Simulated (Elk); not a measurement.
## Core levels of Na

```yaml
crystal:
  lattice:
    - [3.68877, 0.00000, 0.00000]
    - [-1.84439, 3.19457, 0.00000]
    - [0.00000, 0.00000, 6.26919]
  atoms:
    - { symbol: Na, position: [0.33333, 0.66667, 0.25000] }
    - { symbol: Na, position: [0.66667, 0.33333, 0.75000] }
```

Atoms are numbered in the order listed.

Structure from Materials Project entry mp-10172 (possibly hypothetical), not relaxed further.

The calculation used DFT, PBE, all-electron APW+lo, Dirac cores, scalar-relativistic bands (Elk 11.2.3 with local patches).

The runs use a Γ-centred 10×10×6 k mesh, Fermi–Dirac smearing of 0.0816 eV, R·Kmax = 8 on the mean sphere radius, lmax = 10, no spin polarisation; Elk's stock basis has no local orbital for empty d or f shells, so empty levels can lie too high; no run of a second program bears this one out, and levels, gaps and moments can depend on Elk's basis and start.

Levels are Kohn–Sham eigenvalues in eV below the Fermi level. Cores are solved by the Dirac equation on point nuclei, without Breit or QED terms; the bands are scalar-relativistic. These are initial-state values: measured binding energies are usually larger (except deep s levels of the heaviest atoms), while splittings and shifts carry over better.

Na1 (sphere radius 2.20 bohr, 10.04 e inside): 1s 1029.84

The Elk run behind this (2 atoms in its input) took 52 s on one thread (processor not recorded).
